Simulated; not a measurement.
# GdMg, one cell by several methods

```
CELL_PARAMETERS angstrom
3.82400 0.00000 0.00000
0.00000 3.82400 0.00000
0.00000 0.00000 3.82400
ATOMIC_POSITIONS crystal
Gd 0.03020 0.03020 0.03020
Mg 0.50000 0.50000 0.50000
```

Atoms are numbered in the order listed.

The conventional cell has a = 5.408 Å, b = 5.408 Å, c = 6.623 Å, α = 90.00°, β = 90.00°, γ = 120.00°. Around Gd (atom 1) lie 8 Mg at 3.11 to 3.51 Å. Mg (atom 2) has 8 Gd at 3.11 to 3.51 Å as nearest neighbours.

The geometry is COD entry 1522527, unchecked; take it as a test cell. The listed cell was then made from it by scaling, straining or moving an atom.

Semilocal functionals without a Hubbard term describe localised f shells poorly; where the shell is localised, the real material differs.

The magnetic state is the one reached from the start moments; no search over orders was made, so it needn't be the ground state.

No spin–orbit coupling, which matters for the heavy atoms here.

Methods: DFT, PBE, PAW with the program's default frozen-core files, scalar-relativistic; DFT, PBE, all-electron PAW with datasets made for the crystal, scalar-relativistic; DFT, PBE, all-electron LAPW, scalar-relativistic.

For PAW: a Γ-centred 10×10×10 k mesh, Fermi–Dirac smearing of 0.05 eV, cutoff 420 eV, spin-polarised from start moments Gd1 7 μB. The crystal-made all-electron datasets (AE datasets) take a cutoff of 260 eV at this cell. LAPW targets a basis error of 1 meV/atom. The runs share mesh, smearing and spin set-up. Plane-wave (PAW) pressures include the program's estimate of the Pulay term.

Stress and pressure are positive in compression.

The change that made this cell: atom 1 (Gd) moved by (0.1155, 0.1155, 0.1155) Å.

```tsv
quantity	PAW	AE datasets	LAPW
pressure (GPa)	0.74	0.73	0.73
stress yz (GPa)	0.31	0.31	0.31
stress xz (GPa)	0.31	0.31	0.31
stress xy (GPa)	0.31	0.31	0.31
force on Gd1, x (eV/Å)	-0.395	-0.395	-0.395
force on Mg2, x (eV/Å)	0.395	0.395	0.395
moment of the cell (μB)	7.631	7.627	7.628
```

PAW's pressure differs from the LAPW value by about 0.01 GPa or less.

Run times: 3 timed runs behind this (inputs of 2 atoms) took 35 s to 2.1 min of wall time each, on one thread (processor not recorded). The program was a development build.
